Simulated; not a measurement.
Debugging a calculation of HgTe

Intended: HgTe, PBE, plane waves and PAW. The input:

```yaml
crystal:
  lattice:
    - [4.6554375016, 0.0, 0.0]
    - [-2.3277187508, 4.0317271421, 0.0]
    - [0.0, 0.0, 10.42318864]
  atoms:
    - { symbol: Hg, position: [0.31614153, 0.31614153, 0.0] }
    - { symbol: Hg, position: [0.0, 0.68385847, 0.6666666667] }
    - { symbol: Hg, position: [0.68385847, 0.0, 0.3333333333] }
    - { symbol: Te, position: [0.48557095, 0.48557095, 0.5] }
    - { symbol: Te, position: [0.0, 0.51442905, 0.1666666667] }
    - { symbol: Te, position: [0.51442905, 0.0, 0.8333333333] }
total_charge: 1
basis:
  ecutwfc: 420
kpoints:
  mp_grid: { grid: [6, 6, 4] }
hamiltonian:
  xc: pbe
scf:
  occupations: { method: fixed }
output:
  forces: true
  stress: true
  eigenvalues: true
```

Command:

```bash
dft run input.yaml --threads 1 --pin off --max-ram 2560MiB --backend cpu --events-out ev --progress --plain --runs-dir out
```

The program printed:

```text
Error: inconsistent input (scf.occupations.method, magnetization): a σ = 0 step fill (method: fixed, or a smearing width below the step floor) cannot realise an odd electron count (107) without a locked total moment — the per-k integer fill puts the same N_el/2 bands in each spin channel …
```

Question: Why did this happen?

Answer: The fault is a charge on a gapped cell under fixed occupations. An odd number of electrons can't fill whole bands in two equal spin channels. The cure is a smearing, or a spin lock.

Mended input, as a difference:

```diff
 scf:
-  occupations: { method: fixed }
+  occupations: { method: gaussian, width: 0.05 }
```

With the mended input the run converges and gives a pressure of -0.11 GPa, a largest force of 0.182 eV/Å, no gap.

The mended run took 61 s on 1 thread of AMD EPYC (Zen 3), with other jobs on the host, peak memory 0.54 GiB.